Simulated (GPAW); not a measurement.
# InAs (F-43m) in GPAW: a series of runs

One crystal, InAs, is run at these levels: PBE, rSCAN+D4, revPBE+D4, MS2; tasks: equation of state.

All numbers are computed with GPAW 26.7.0; they aren't measurements. Logs are shortened: lines on timing, memory, paths and dates and some standing lists are left out, and cuts for length are marked. The log counts tension as positive stress, the text compression.

**1. The structure**

Symmetry: F-43m, No. 216, cubic system. The conventional cell has a = 6.036 Å, b = 6.036 Å, c = 6.036 Å, α = 90.00°, β = 90.00°, γ = 90.00°. In (site symmetry -43m) is surrounded by 4 As at 2.61 Å. Around As (site symmetry -43m) lie 4 In at 2.61 Å.

**2. Equation of state, PBE**

File run.py:

```python
from ase import Atoms
from ase.eos import EquationOfState
from ase.io import Trajectory
from ase.units import GPa
from gpaw import GPAW

atoms = Atoms(['In', 'As'],
              cell=[[0.0, 3.018, 3.018],
                    [3.018, 0.0, 3.018],
                    [3.018, 3.018, 0.0]],
              scaled_positions=[[0.0, 0.0, 0.0],
                                [0.75, 0.75, 0.75]],
              pbc=True)

traj = Trajectory('eos.traj', 'w')
volumes, energies = [], []
for x in [0.94, 0.96, 0.98, 1.0, 1.02, 1.04, 1.06]:
    a = atoms.copy()
    a.set_cell(atoms.cell * x**(1 / 3), scale_atoms=True)
    calc = GPAW(mode='lcao',
                h=0.18,
                basis='sz(dzp)',
                xc='PBE',
                kpts={'size': (6, 6, 6), 'gamma': True},
                occupations={'name': 'fermi-dirac', 'width': 0.05},
                convergence={'density': 1e-05, 'energy': 1e-05},
                maxiter=150,
                txt=f'eos-{x:.2f}.txt')
    a.calc = calc
    energies.append(a.get_potential_energy(force_consistent=True))
    volumes.append(a.get_volume())
    calc.write(f'eos-{x:.2f}.gpw')
    traj.write(a)
    print(f'{x:.2f} {volumes[-1]:10.4f} A^3 {energies[-1]:14.6f} eV', flush=True)

v0, e0, B = EquationOfState(volumes, energies, eos='birchmurnaghan').fit()
print(f'V0 = {v0:.4f} A^3, E0 = {e0:.6f} eV, B0 = {B / GPa:.2f} GPa')
```

Potentials or basis: GPAW PAW data sets (gpaw-data 1.2.1), lcao:sz(dzp).

On the command line:

```sh
OMP_NUM_THREADS=1 python run.py
```

Log:

```text
__  _  _
 | _ |_)|_||  |
 |__||  | ||/\| - 26.7.0

Input parameters:
  mode=LCAO(),
  basis={'default': 'sz(dzp)'},
  convergence={'density': 1e-05, 'energy': 1e-05},
  h=0.18,
  kpts=MonkhorstPack(size=(6, 6, 6), gamma=True),
  maxiter=150,
  occupations=Occupations(name='fermi-dirac', width=0.05),
  xc=XC(name='PBE')

                     As

       In

Atoms  # Å, Bohr magnetons
|   | symbol |        x |        y |        z |    initial magnetic moments |
|---|--------|----------|----------|----------|-----------------------------|
| 0 |     In | 0.000000 | 0.000000 | 0.000000 | ( 0.0000,  0.0000,  0.0000) |
| 1 |     As | 4.434586 | 4.434586 | 4.434586 | ( 0.0000,  0.0000,  0.0000) |

Unit cell  # Å
| periodic |        x |        y |        z |  lengths |    angles |
|----------|----------|----------|----------|----------|-----------|
|      yes | 0.000000 | 2.956391 | 2.956391 | 4.180968 | 60.000000 |
|      yes | 2.956391 | 0.000000 | 2.956391 | 4.180968 | 60.000000 |
|      yes | 2.956391 | 2.956391 | 0.000000 | 4.180968 | 60.000000 |

Number of symmetries: 24
Symmetry operations  # r_c * U_cc + t_c -> r_c
|    | kind |            matrix            |
|----|------|------------------------------|
|  0 |  E   |  1, 0, 0,  0, 1, 0,  0, 0, 1 |
|  1 |  σ   |  1, 0, 0,  0, 0, 1,  0, 1, 0 |
|  2 |  σ   |  1, 0,-1,  0, 1,-1,  0, 0,-1 |
|  3 |  C3  |  1, 0,-1,  0, 0,-1,  0, 1,-1 |
|  4 |  C3  |  1,-1, 0,  0,-1, 1,  0,-1, 0 |
|  5 |  σ   |  1,-1, 0,  0,-1, 0,  0,-1, 1 |
|  6 |  σ   |  0, 1, 0,  1, 0, 0,  0, 0, 1 |
|  7 |  C3  |  0, 1, 0,  0, 0, 1,  1, 0, 0 |
|  8 |  C2  |  0, 1,-1,  1, 0,-1,  0, 0,-1 |
|  9 |  S4  |  0, 1,-1,  0, 0,-1,  1, 0,-1 |
| 10 |  C3  |  0, 0, 1,  1, 0, 0,  0, 1, 0 |
| 11 |  σ   |  0, 0, 1,  0, 1, 0,  1, 0, 0 |
| 12 |  S4  |  0, 0,-1,  1, 0,-1,  0, 1,-1 |
| 13 |  C3  |  0, 0,-1,  0, 1,-1,  1, 0,-1 |
| 14 |  S4  |  0,-1, 1,  1,-1, 0,  0,-1, 0 |
| 15 |  C2  |  0,-1, 1,  0,-1, 0,  1,-1, 0 |
| 16 |  C3  |  0,-1, 0,  1,-1, 0,  0,-1, 1 |
| 17 |  S4  |  0,-1, 0,  0,-1, 1,  1,-1, 0 |
| 18 |  S4  | -1, 1, 0, -1, 0, 1, -1, 0, 0 |
| 19 |  C3  | -1, 1, 0, -1, 0, 0, -1, 0, 1 |
| 20 |  C3  | -1, 0, 1, -1, 1, 0, -1, 0, 0 |
| 21 |  S4  | -1, 0, 1, -1, 0, 0, -1, 1, 0 |
| 22 |  σ   | -1, 0, 0, -1, 1, 0, -1, 0, 1 |
| 23 |  C2  | -1, 0, 0, -1, 0, 1, -1, 1, 0 |

BZ-sampling:
  Number of BZ points: 216
  Number of IBZ points: 16

  Monkhorst-Pack size: [6, 6, 6]
  Monkhorst-Pack shift: [0.08333333333333333, 0.08333333333333333, 0.08333333333333333]

K-points  # in reciprocal-cell coordinates
|     |                                coordinates |     weight |
|-----|--------------------------------------------|------------|
|   0 | (  0.00000000,   0.00000000,   0.00000000) | 0.00462963 |
|   1 | (  0.16666667,   0.16666667,   0.00000000) | 0.02777778 |
|   2 | (  0.16666667,   0.16666667,   0.16666667) | 0.03703704 |
|   3 | (  0.33333333,   0.16666667,   0.16666667) | 0.05555556 |
|   4 | (  0.33333333,   0.33333333,  -0.33333333) | 0.05555556 |
|   5 | (  0.33333333,   0.33333333,   0.00000000) | 0.02777778 |
|   6 | (  0.33333333,   0.33333333,   0.16666667) | 0.11111111 |
|   7 | (  0.33333333,   0.33333333,   0.33333333) | 0.03703704 |
|   8 | (  0.50000000,   0.33333333,  -0.33333333) | 0.11111111 |
|   9 | (  0.50000000,   0.33333333,  -0.16666667) | 0.05555556 |
| ... |                                            |            |
|  15 | (  0.50000000,   0.50000000,   0.50000000) | 0.01851852 |

basis functions: 13
Spin-components: 1 (collinear spins)
Bands:           13
Projectors:      11
Spin-degeneracy: 2
Datatype:        <class 'complex'>

Parallelization:
  kpt:    1
  domain: 1
  band:   1

Density:
  Valence electrons: 18.0
  Components: 1
  Grid points: [20 20 20]
  Charge: 0.0  # |e|

Potential:
  Grid points: [20 20 20]

species:
  In:
    name:    Indium
    Z:       49.0
    valence: 13
    core:    36
    charge:  0.0  # [|e|]
    compensation charges:
      type: gauss
      rc: 0.36  # [Å]
      lmax: 2
    cutoffs:
      filter: 2.09  # [Å]
      core: 2.48  # [Å]
    projectors
    | kind |    occ | energy [eV] | rcut [Å] |
    |------|--------|-------------|----------|
    |   5s |  2.000 |      -8.203 |    1.185 |
    |   5p |  1.000 |      -2.521 |    1.244 |
    |   4d | 10.000 |     -18.629 |    1.148 |
    |    s |        |      19.008 |    1.185 |
    |    p |        |      24.691 |    1.244 |
    |    d |        |       8.583 |    1.148 |

    LCAO basis set for In:
      Name: sz(dzp)
      File: <dir>
      Number of radial functions: 3
      Number of spherical harmonics: 9
        l=0, rc=7.7188 Bohr: 5s-sz confined orbital
        l=1, rc=10.7500 Bohr: 5p-sz confined orbital
        l=2, rc=4.4219 Bohr: 4d-sz confined orbital
      Number of RI-basis functions 0
[... 85 lines left out ...]
|  3 |  C3  |  1, 0,-1,  0, 0,-1,  0, 1,-1 |
|  4 |  C3  |  1,-1, 0,  0,-1, 1,  0,-1, 0 |
|  5 |  σ   |  1,-1, 0,  0,-1, 0,  0,-1, 1 |
|  6 |  σ   |  0, 1, 0,  1, 0, 0,  0, 0, 1 |
|  7 |  C3  |  0, 1, 0,  0, 0, 1,  1, 0, 0 |
|  8 |  C2  |  0, 1,-1,  1, 0,-1,  0, 0,-1 |
|  9 |  S4  |  0, 1,-1,  0, 0,-1,  1, 0,-1 |
| 10 |  C3  |  0, 0, 1,  1, 0, 0,  0, 1, 0 |
| 11 |  σ   |  0, 0, 1,  0, 1, 0,  1, 0, 0 |
| 12 |  S4  |  0, 0,-1,  1, 0,-1,  0, 1,-1 |
| 13 |  C3  |  0, 0,-1,  0, 1,-1,  1, 0,-1 |
| 14 |  S4  |  0,-1, 1,  1,-1, 0,  0,-1, 0 |
| 15 |  C2  |  0,-1, 1,  0,-1, 0,  1,-1, 0 |
| 16 |  C3  |  0,-1, 0,  1,-1, 0,  0,-1, 1 |
| 17 |  S4  |  0,-1, 0,  0,-1, 1,  1,-1, 0 |
| 18 |  S4  | -1, 1, 0, -1, 0, 1, -1, 0, 0 |
| 19 |  C3  | -1, 1, 0, -1, 0, 0, -1, 0, 1 |
| 20 |  C3  | -1, 0, 1, -1, 1, 0, -1, 0, 0 |
| 21 |  S4  | -1, 0, 1, -1, 0, 0, -1, 1, 0 |
| 22 |  σ   | -1, 0, 0, -1, 1, 0, -1, 0, 1 |
| 23 |  C2  | -1, 0, 0, -1, 0, 1, -1, 1, 0 |

BZ-sampling:
  Number of BZ points: 216
  Number of IBZ points: 16

  Monkhorst-Pack size: [6, 6, 6]
  Monkhorst-Pack shift: [0.08333333333333333, 0.08333333333333333, 0.08333333333333333]

K-points  # in reciprocal-cell coordinates
|     |                                coordinates |     weight |
|-----|--------------------------------------------|------------|
|   0 | (  0.00000000,   0.00000000,   0.00000000) | 0.00462963 |
|   1 | (  0.16666667,   0.16666667,   0.00000000) | 0.02777778 |
|   2 | (  0.16666667,   0.16666667,   0.16666667) | 0.03703704 |
|   3 | (  0.33333333,   0.16666667,   0.16666667) | 0.05555556 |
|   4 | (  0.33333333,   0.33333333,  -0.33333333) | 0.05555556 |
|   5 | (  0.33333333,   0.33333333,   0.00000000) | 0.02777778 |
|   6 | (  0.33333333,   0.33333333,   0.16666667) | 0.11111111 |
|   7 | (  0.33333333,   0.33333333,   0.33333333) | 0.03703704 |
|   8 | (  0.50000000,   0.33333333,  -0.33333333) | 0.11111111 |
|   9 | (  0.50000000,   0.33333333,  -0.16666667) | 0.05555556 |
| ... |                                            |            |
|  15 | (  0.50000000,   0.50000000,   0.50000000) | 0.01851852 |

basis functions: 13
Spin-components: 1 (collinear spins)
Bands:           13
Projectors:      11
Spin-degeneracy: 2
Datatype:        <class 'complex'>

Parallelization:
  kpt:    1
  domain: 1
  band:   1

Density:
  Valence electrons: 18.0
  Components: 1
  Grid points: [20 20 20]
  Charge: 0.0  # |e|

Potential:
  Grid points: [20 20 20]

species:
  In:
    name:    Indium
    Z:       49.0
    valence: 13
    core:    36
    charge:  0.0  # [|e|]
    compensation charges:
      type: gauss
      rc: 0.36  # [Å]
      lmax: 2
    cutoffs:
      filter: 2.09  # [Å]
      core: 2.48  # [Å]
    projectors
    | kind |    occ | energy [eV] | rcut [Å] |
    |------|--------|-------------|----------|
    |   5s |  2.000 |      -8.203 |    1.185 |
    |   5p |  1.000 |      -2.521 |    1.244 |
    |   4d | 10.000 |     -18.629 |    1.148 |
    |    s |        |      19.008 |    1.185 |
    |    p |        |      24.691 |    1.244 |
    |    d |        |       8.583 |    1.148 |

    LCAO basis set for In:
      Name: sz(dzp)
      File: <dir>
      Number of radial functions: 3
      Number of spherical harmonics: 9
        l=0, rc=7.7188 Bohr: 5s-sz confined orbital
        l=1, rc=10.7500 Bohr: 5p-sz confined orbital
        l=2, rc=4.4219 Bohr: 4d-sz confined orbital
      Number of RI-basis functions 0

  As:
    name:    Arsenic
    Z:       33.0
    valence: 5
    core:    28
    charge:  0.0  # [|e|]
    compensation charges:
      type: gauss
      rc: 0.33  # [Å]
      lmax: 2
    cutoffs:
      filter: 1.87  # [Å]
      core: 2.96  # [Å]
    projectors
    | kind |    occ | energy [eV] | rcut [Å] |
    |------|--------|-------------|----------|
    |   4s |  2.000 |     -14.487 |    1.058 |
    |   4p |  3.000 |      -5.196 |    1.058 |
    |    s |        |      12.725 |    1.058 |
    |    p |        |      22.016 |    1.058 |
    |    d |        |       0.000 |    1.058 |

    LCAO basis set for As:
      Name: sz(dzp)
      File: <dir>
      Number of radial functions: 2
      Number of spherical harmonics: 4
        l=0, rc=6.1250 Bohr: 4s-sz confined orbital
        l=1, rc=7.9531 Bohr: 4p-sz confined orbital
      Number of RI-basis functions 0

Reference energy: -221478.393260  # eV

eigensolver:
  <gpaw.new.lcao.eigensolver.LCAOEigensolver object>
density mixing:
  MSR1-Mixer
  Pratt-step length: 0.05
  Maximum mixing coefficient: 0.75
  Old densities: 10
  SVD Regularization: 0.005
  Good broyden scale: 1.0
  Trust region scale: 1.0
  Backstep threshold: 4.0
  History deletion threshold: 6.0
  Fourier metric: weight=20.0, sigma=0.015

occupation numbers:
  Fermi-Dirac:
    width: 0.0500  # eV

FastPoissonSolver using
    Stencil: 12*3+1=37 point O(h^6) finite-difference Laplacian
    FFT axes: [np.int64(0), np.int64(1), np.int64(2)]
    FST axes: []

xc functional:
  name: PBE with 2 nearest neighbor stencil
interpolation: tri-quintic # 5. degree polynomial

convergence criteria:
- Maximum integral of absolute [dens]ity change: 1e-05 electrons / valence electron
- Maximum [total energy] change in last 3 cyles: 1e-05 eV / valence electron
- Maximum integral of absolute [eigenst]ate change: 4e-08 eV^2 / valence electron
maximum number of iterations: 150

SCF iterations
|iter     | |      energy | eigst |  dens |
|---------|-|-------------|-------|-------|
|iter:   1| |   -6.422811 |      c|       |
|iter:   2| |   -6.409943 |      c| -1.28 |
|iter:   3| |   -6.346177 |      c| -1.31 |
|iter:   4| |   -6.344882 |      c| -1.96 |
|iter:   5| |   -6.344802 |      c| -2.54 |
|iter:   6| |   -6.344802c|      c| -4.07 |
|iter:   7| |   -6.344802c|      c| -4.52 |
|iter:   8| |   -6.344802c|      c| -5.70c|

Converged in 8 steps
Energy contributions relative to reference atoms: (reference = -221478.393260)

Energy contributions:
  Kinetic:          59.173642
  Coulomb:         -52.745947
  Zero:              0.113679
  External:          0.000000
  Xc:              -12.885986
  Entropy:          -0.000382
  Spinorbit:         0.000000
  ----------------------------
  Free energy:      -6.344993
  Extrapolated:     -6.344802

dipole moment: (-16.158632, -16.158632, -16.158632)  # |e|*Ang

Fermi level: 5.679
Eigenvalues  # (at kpt = [0.000, 0.000, 0.000])
| band index |      eig [eV] | occ [0-2] |
|------------|---------------|-----------|
|          0 |        -8.565 |     2.000 |
|          1 |        -8.565 |     2.000 |
|          2 |        -8.563 |     2.000 |
|          3 |        -8.321 |     2.000 |
|          4 |        -8.321 |     2.000 |
|          5 |        -6.885 |     2.000 |
|          6 |         5.516 |     1.927 |
|          7 |         5.516 |     1.927 |
|          8 |         5.516 |     1.926 |
|          9 |         5.783 |     0.221 |
|         10 |        10.058 |     0.000 |
|         11 |        10.059 |     0.000 |
|         12 |        10.059 |     0.000 |

Gap: 0.267 eV
Transition (v -> c):
  (s=0, k=0, n=8, [0.00, 0.00, 0.00]) -> (s=0, k=0, n=9, [0.00, 0.00, 0.00])
No difference between direct/indirect transitions
# Writing to eos-0.94.gpw (mode='')
```

Wall time 46 s (1 thread of Arm Neoverse V1, shared host); peak memory 0.23 GiB.

These settings aren't checked as converged: the numbers below hold their error.

What came out:

```
Equilibrium volume : 30.33 Å³/atom (rough: see the caveat)
Bulk modulus       : 50 GPa (rough)
```

Caveat: the minimum lies near or beyond the end of the volumes run; the basis of atomic orbitals isn't converged, which shifts pressures, moduli and gaps.

**3. Equation of state, rSCAN+D4**

File run.py:

```python
from ase.calculators.mixing import SumCalculator
from ase.eos import EquationOfState
from ase.io import Trajectory
from ase.spacegroup import crystal
from ase.units import GPa
from dftd4.ase import DFTD4
from gpaw import GPAW, PW

# In 4a
# As 4c
atoms = crystal(['In', 'As'],
                basis=[[0.0, 0.0, 0.0],
                       [0.25, 0.25, 0.25]],
                spacegroup=216, setting=1,  # F-43m
                cellpar=[6.036, 6.036, 6.036, 90.0, 90.0, 90.0],
                primitive_cell=True)

traj = Trajectory('eos.traj', 'w')
volumes, energies = [], []
for x in [0.94, 0.96, 0.98, 1.0, 1.02, 1.04, 1.06]:
    a = atoms.copy()
    a.set_cell(atoms.cell * x**(1 / 3), scale_atoms=True)
    calc = GPAW(mode=PW(600),
                xc='MGGA_X_RSCAN+MGGA_C_RSCAN',
                kpts={'size': (6, 6, 6), 'gamma': True},
                occupations={'name': 'fermi-dirac', 'width': 0.05},
                nbands=18,
                convergence={'density': 1e-05, 'energy': 1e-05},
                maxiter=150,
                txt=f'eos-{x:.2f}.txt')
    a.calc = SumCalculator([calc, DFTD4(method='rscan')])
    energies.append(a.get_potential_energy())
    volumes.append(a.get_volume())
    p = -a.get_stress()[:3].mean() / GPa
    calc.write(f'eos-{x:.2f}.gpw')
    traj.write(a)
    print(f'{x:.2f} {volumes[-1]:10.4f} A^3 {energies[-1]:14.6f} eV {p:9.3f} GPa', flush=True)

v0, e0, B = EquationOfState(volumes, energies, eos='birchmurnaghan').fit()
print(f'V0 = {v0:.4f} A^3, E0 = {e0:.6f} eV, B0 = {B / GPa:.2f} GPa')
```

Potentials or basis: GPAW PAW data sets (gpaw-data 1.2.1), pw.

On the command line:

```sh
OMP_NUM_THREADS=1 python run.py
```

Wall time 4.6 min (1 thread of Arm Neoverse V1, shared host); peak memory 0.88 GiB.

Results (log left out):

* Equilibrium volume: 28.07 Å³/atom (rough: see the caveat)
* Bulk modulus: 58 GPa (rough)

Energy against volume, from the lowest point:
| volume (Å³/atom) | energy (meV/atom) |
| --- | --- |
| 25.840 | 37.94 |
| 26.389 | 20.61 |
| 26.939 | 8.91 |
| 27.489 | 2.21 |
| 28.039 | 0.00 |
| 28.588 | 1.70 |
| 29.138 | 6.87 |

Caveat: the PAW data sets were made with another functional, which shifts forces and pressure a little.

**4. Equation of state, revPBE+D4**

run.py: that of step 3 with these lines changed.

```diff
@@ -2,4 +2,3 @@
 from ase.eos import EquationOfState
-from ase.io import Trajectory
-from ase.spacegroup import crystal
+from ase.io import Trajectory, read
 from ase.units import GPa
@@ -8,10 +7,3 @@
 
-# In 4a
-# As 4c
-atoms = crystal(['In', 'As'],
-                basis=[[0.0, 0.0, 0.0],
-                       [0.25, 0.25, 0.25]],
-                spacegroup=216, setting=1,  # F-43m
-                cellpar=[6.036, 6.036, 6.036, 90.0, 90.0, 90.0],
-                primitive_cell=True)
+atoms = read('InAs.xyz')
 
@@ -23,3 +15,3 @@
     calc = GPAW(mode=PW(600),
-                xc='MGGA_X_RSCAN+MGGA_C_RSCAN',
+                xc='revPBE',
                 kpts={'size': (6, 6, 6), 'gamma': True},
@@ -30,3 +22,3 @@
                 txt=f'eos-{x:.2f}.txt')
-    a.calc = SumCalculator([calc, DFTD4(method='rscan')])
+    a.calc = SumCalculator([calc, DFTD4(method='revpbe')])
     energies.append(a.get_potential_energy())
```

File InAs.xyz:

```xyz
2
Lattice="0.0000000000 3.0180000000 3.0180000000 3.0180000000 0.0000000000 3.0180000000 3.0180000000 3.0180000000 0.0000000000" Properties=species:S:1:pos:R:3 pbc="T T T"
In     0.0000000000      0.0000000000      0.0000000000
As     4.5270000000      4.5270000000      4.5270000000
```

Potentials or basis: the program's PAW data sets (release 1.2.1) made for this functional, pw.

On the command line:

```sh
OMP_NUM_THREADS=1 python run.py
```

It took 69 s on 1 thread of Arm Neoverse V1, shared host; peak memory 0.27 GiB.

The run converged. Its results:

| Quantity | Value |
| --- | --- |
| Equilibrium volume | 28.36 Å³/atom |
| Bulk modulus | 55 GPa |
| Pressure derivative of the bulk modulus | 4.3 |

Energy against volume, from the lowest point:
| volume (Å³/atom) | energy (meV/atom) |
| --- | --- |
| 25.840 | 44.66 |
| 26.389 | 26.16 |
| 26.939 | 12.96 |
| 27.489 | 4.50 |
| 28.039 | 0.31 |
| 28.588 | 0.00 |
| 29.138 | 3.15 |

(Continued in part 2 of 2.)
